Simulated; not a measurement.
**FeNi: a sweep of one setting**

```
CELL_PARAMETERS angstrom
2.53300 0.00000 0.00000
0.00000 2.53300 0.00000
0.00000 0.00000 3.58200
ATOMIC_POSITIONS crystal
Fe 0.00000 0.00000 0.00000
Ni 0.50000 0.50000 0.50000
```

Atom numbers follow the list: Fe1, Ni2.

The cell comes from COD entry 9010017, which wasn't checked; take it as a given geometry.

Other magnetic orders may lie lower; this is the state that the run reached.

Method: DFT, PBE, all-electron LAPW, scalar-relativistic.

Numerical set-up: a Γ-centred 16×16×11 k mesh, Fermi–Dirac smearing of 0.05 eV, basis error target 0.5 meV/atom, spin-polarised from start moments Fe1 3, Ni2 1.5 μB. One setting is then changed at a time.

| LAPW cutoff (eV) | free energy less the base's (meV/atom) | P (GPa) | moment (μB) |
| --- | --- | --- | --- |
| 321 (base) | 0.0 | -2.75 | 3.291 |
| 120 | 117 | ? | 3.293 |
| 220 | ? | -2.72 | 3.291 |
| 400 | -0.1 | -2.75 | 3.291 |
| 500 | -0.1 | -2.75 | 3.291 |

Q: Give the missing entry: row "220", column "free energy less the base's (meV/atom)".

A: 2.2.

Q: What belongs in the row "120", column "P (GPa)"?

A: -0.80.

Time and hardware: 5 timed runs behind this (inputs of 2 atoms) took 86 s to 3.9 min of wall time each (median 2.9 min), on one thread (processor not recorded). The program was a development build.
